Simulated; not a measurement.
## CsGeCl3: quadrupole couplings from first principles

```xyz
5
Lattice="3.8468 2.2210 3.1783 -3.8468 2.2210 3.1783 0.0000 -4.4419 3.1783" Properties=species:S:1:pos:R:3 pbc="T T T"
Cs    0.0000    0.0000    9.5197
Ge    0.0000    0.0000    4.9156
Cl    0.0000   -2.0074    6.1725
Cl   -1.7385    1.0037    6.1725
Cl    1.7385    1.0037    6.1725
```

Atoms are numbered in the order listed.

The conventional cell has a = 7.694 Å, b = 7.694 Å, c = 9.535 Å, α = 90.00°, β = 90.00°, γ = 120.00°. Cs (atom 1) has 12 Cl at 3.86 to 3.90 Å as nearest neighbours. Around Ge (atom 2) lie 3 Cl at 2.37 Å. Cl (atom 3) has 1 Ge at 2.37 Å as nearest neighbours.

Structure from Materials Project entry mp-22988 (possibly hypothetical), not relaxed further.

All numbers are computed: DFT, r2SCAN, all-electron PAW with datasets made for the crystal, scalar-relativistic; DFT, r2SCAN, PAW with the program's default frozen-core files, scalar-relativistic.

For the crystal-made all-electron datasets (AE datasets): a Γ-centred 4×4×4 k mesh, Fermi–Dirac smearing of 0.03 eV, cutoff 300 eV (chosen by the program for this cell), no spin polarisation. PAW takes a cutoff of 500 eV at this cell (files made with PBE, cores remade for this functional). The runs share mesh, smearing and spin set-up.

No spin–orbit coupling: at heavy atoms the gradients can be off by tens of per cent for that reason.

Vzz is the principal value of largest size of the traceless field-gradient tensor, in 10²¹ V/m², and η = (Vxx − Vyy)/Vzz with |Vzz| ≥ |Vyy| ≥ |Vxx|.

```tsv
site	site symmetry	Vzz (η), AE datasets	Vzz (η), PAW
Cs1	3m	0.36 (η = 0.00)	0.36 (η = 0.00)
Ge2	3m	-7.50 (η = 0.00)	-7.27 (η = 0.00)
Cl3	.m	12.89 (η = 0.02)	12.86 (η = 0.02)
```

The Cartesian tensor at Cl3 from AE datasets, in 10²¹ V/m²:

```
-6.34  0.00  0.00
 0.00  7.45 -8.73
 0.00 -8.73 -1.12
```

Q: Along which direction does its largest principal axis point?

A: (0.00, 0.85, -0.53) in the Cartesian frame of the cell.

Q: Taking Q(Cl-35) = -0.0817 b, what quadrupole coupling constant follows at Cl3 from AE datasets?

A: Cq = eQVzz/h = 24.180 MHz × -0.0817 × (12.89) = -25.5 MHz.

Of two timed runs behind this (inputs of 5 atoms), the shorter needed 23 s of wall time and the longer 41 s, on 2 threads (processor not recorded). Launch command: `dft run input.yaml --threads 2 --pin off --max-ram 6144MiB --backend cpu --events-out ev --progress --plain --runs-dir out`. The program was a development build.
